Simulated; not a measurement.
SnAu: a faulty run and its cure

The input below was meant for crystalline SnAu, with PBEsol, plane waves and PAW.

```yaml
crystal:
  lattice:
    - [4.3139984447, 0.0, 0.0]
    - [-2.1569992223, 3.736032245, 0.0]
    - [0.0, 0.0, 5.512]
  atoms:
    - { symbol: Sn, position: [0.0, 2.4907, 1.378] }
    - { symbol: Sn, position: [2.157, 1.2453, 4.134] }
    - { symbol: Au, position: [0.0, 0.0, 0.0] }
    - { symbol: Au, position: [0.0, 0.0, 2.756] }
basis:
  ecutwfc: 420
kpoints:
  mp_grid: { grid: [6, 6, 4] }
hamiltonian:
  xc: pbesol
scf:
  occupations: { method: gaussian, width: 0.1 }
  max_iter: 58
output:
  forces: true
  stress: true
  eigenvalues: true
```

Command:

```bash
dft run input.yaml --threads 1 --pin off --max-ram 2560MiB --backend cpu --events-out ev --progress --plain --runs-dir out
```

The program printed (HF is the Harris–Foulkes energy, dr2 the density residual in eV):

```text
Pseudopotential: Au, paw, valence charge 19, recommended cutoff 420 eV (normal)
Crystal: 4 atoms, lattice volume = 88.838 Å³
Basis set: ecut = 420 eV, 1753 PW (Γ), exchange–correlation on 60×60×80 points (8 copies of the dense FFT grid, shifted against one another)
Bands: 40, of which v1, the nominal top of the filled ones, is band 33 counted from 1 (32 counted from 0)
Symmetry: 1 space group operations
Space group: P1 (ITA 1), of the structure as read, at distance tolerance 4.5e-5 Å
k-points: 76 of 144 (time reversal used)
PAW frozen core: Sn, regenerated for the run's functional, and the local potential with it (the file was generated under x = pbe(κ = 0.804, μ = 0.2195), c = pbe(β = 0.0667))
PAW frozen core: Au, regenerated for the run's functional, and the local potential with it (the file was generated under x = pbe(κ = 0.804, μ = 0.2195), c = pbe(β = 0.0667))
Initial density: superposition of atomic densities, corrected by the library's trained network
SCF iter   1: HF=-37907.863451 eV  Δρ=9.24e-1  dr2=8.73e2
SCF iter   2: HF=-37717.833238 eV  Δρ=3.99e-1  dr2=1.93e2
SCF iter   3: HF=-37675.795242 eV  Δρ=2.61e-1  dr2=8.17e1
SCF iter   4: HF=-37651.406718 eV  Δρ=8.98e-2  dr2=9.76e0
   ...
SCF iter  11: HF=-37648.377068 eV  Δρ=5.08e-5  dr2=2.67e-6
SCF iter  12: HF=-37648.377068 eV  Δρ=2.01e-5  dr2=5.37e-7
SCF iter  13: F=-37648.377068 eV  HF=-37648.377068 eV  Δρ=6.61e-6  dr2=4.78e-8
SCF 1 converged in 13 iterations: F = -37648.377068 eV  dr2 = 4.78e-8
SCF converged after 13 iterations
Free energy (F): -37648.377068 eV
E sigma→0 (E₀):  -37648.370446 eV
Entropy (-TS):   -0.013242 eV (-3.311 meV/atom)
Fermi energy:    15.062577 eV
--- Forces (eV/Å), atoms counted from 1 ---
  atom   1  Sn   -12.95299611     9.74649569    15.64181464
  atom   2  Sn   109.48870867   588.22399565   474.89597731
  atom   3  Au   -95.83425375  -592.15151127   -83.12123838
  atom   4  Au    -0.70153135    -5.81874612  -407.41684990
--- Stress (GPa, compression-positive) ---
       55.869680     136.522020      99.849246
      136.522042    1007.228427     830.710675
       99.849274     830.710651    1677.309856
  P = ⅓ Tr σ = 913.4693 GPa (9134.693 kbar)
```

**Question.** What is the cause?
A. Cartesian positions typed as fractional ones
B. Lattice vectors in bohr read as angstrom
C. One k-point for a metal
D. A Hubbard U on a shell that the atom lacks
E. A cutoff meant in rydberg typed as eV

**Answer.** A. The positions, taken modulo the cell, no longer form the crystal. The cure is fractional positions.

Fix (which also takes the mesh and iteration limit of the reference run):

```diff
 crystal:
   atoms:
-    - { symbol: Sn, position: [0.0, 2.4907, 1.378] }
-    - { symbol: Sn, position: [2.157, 1.2453, 4.134] }
+    - { symbol: Sn, position: [0.3333333333, 0.6666666667, 0.25] }
+    - { symbol: Sn, position: [0.6666666667, 0.3333333333, 0.75] }
-    - { symbol: Au, position: [0.0, 0.0, 2.756] }
+    - { symbol: Au, position: [0.0, 0.0, 0.5] }
 kpoints:
-  mp_grid: { grid: [6, 6, 4] }
+  mp_grid: { grid: [12, 12, 8] }
 scf:
-  max_iter: 58
```

The mended run converges, with a pressure of 1.58 GPa, no gap. The faulty run's energy lay 66.54 eV per atom higher.

The mended run took 22 s on 1 thread of Arm Neoverse V2, with other jobs on the host, peak memory 0.49 GiB.